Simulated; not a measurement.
Ti2Sn: strain energy, fitted

Ti2Sn, P6_3/mmc, a = 4.693 Å, c = 5.565 Å. The structure is a COD entry; whether it is the stable form wasn't checked. The program: PBEsol, PAW, 420 eV, Γ-centred 12×12×6 mesh on 6 atoms, Gaussian smearing 0.10 eV; no spin polarisation. Series: shear of c along a, cell held, atoms relaxed; x is the strain in per cent (engineering shear). y is the free energy over the unstrained cell, V0 = 17.693 Å³/atom. Symmetry makes y even in x.

```tsv
x (%)	y (meV/atom)
0.0	0.00
1.0	0.30
2.0	1.21
3.0	2.71
4.0	4.82
6.0	?
```

Problem. Fit y = c2 x² + c4 x⁴ to the other rows, turn c2 into a modulus, and predict the missing energy.

Solution. Least squares on the rows shown. y = 0.3016 x² − 2.624×10⁻⁵ x⁴. In eV per unit strain² c2 is 3.016; this is the shear stiffness (E = ½ C V0 γ²): 2 × 3.016 × 160.2 / (17.693) = 55 GPa. At x = 6.0 the fit asked for gives 10.82 meV/atom. The run gave 10.82 meV/atom, the same to the digits shown. The form still works here, 50 % of the fitted range beyond its end.

Wall time of the runs with 6 atoms in the input, where recorded: PBEsol single point, 19 s; PBEsol relaxation (5 runs), 2.1 to 5.5 min each. They ran on one thread of Arm Neoverse V1. This isn't a like-for-like benchmark. The hosts were shared with other jobs. The program was a development build.
